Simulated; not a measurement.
# VH under pressure: fit and missing row

VH, Fm-3m, a = 3.944 Å. The structure is a Materials Project entry; whether it is the stable form wasn't checked. The program: PBE, PAW, 420 eV, Γ-centred 18×18×18 mesh on 2 atoms, Gaussian smearing 0.10 eV; no spin polarisation. Cell and atoms are relaxed at each pressure, and no other structure is tried, so the rows at high pressure may lie past a change of phase.

```
V (Å³/atom) P (GPa)
          ?    89.98
      6.421    50.00
      6.916    25.00
      7.261    11.95
      7.517     4.02
      7.628     1.00
      7.666     0.00
      7.705    -1.00
```

Question: Take V0 = 7.666 Å³/atom, fit the third-order Birch–Murnaghan form to the other rows, and predict the missing volume.

Answer: With the Eulerian strain f = ½[(V0/V)^(2/3) − 1] and y = P/[3f(1 + 2f)^(5/2)], the form is the line y = B0 + 1.5 B0 (B0′ − 4) f. Rows (f, y): 0.06270, 197.8; 0.03552, 197.6; 0.01842, 197.6; 0.00659, 196.8; 0.00166, 199.1; -0.00169, 198.9. Means f = 0.02053, y = 197.97; Σ(Δf)² = 0.003052, ΣΔfΔy = -0.03761; the slope is their ratio. y = 198.2 − 12.33 f GPa, so B0 = 198.2 GPa and B0′ = 4 + 2 × (-12.33)/(3 × 198.2) = 3.96. P = 89.98 GPa is met at f = 0.09752 (y = 197.00), so V = V0 (1 + 2f)^(−3/2) = 5.868 Å³/atom. The run gave 5.861 Å³/atom, so the fit is 0.007 Å³/atom too high, 0.38 % of the span of the series, against an rms of 0.0009 Å³/atom on the fitted rows. The row lies outside the fitted range. A fourth-order term fitted to the same rows gives P = 92.46 GPa at this row's volume (the line 90.60, the run 89.98), no gain.

The mesh isn't the same in all rows (18×18×18, 20×20×20).

Timing: 8 of the runs behind this (inputs of 2 atoms) took 3.9 to 16 s of wall time each (median 14 s), on 1 to 2 threads of Arm Neoverse V2 (where recorded). For example: PBE cell relaxation, 3.9 s on 2 threads. Some hosts were shared, and the program was a development build.
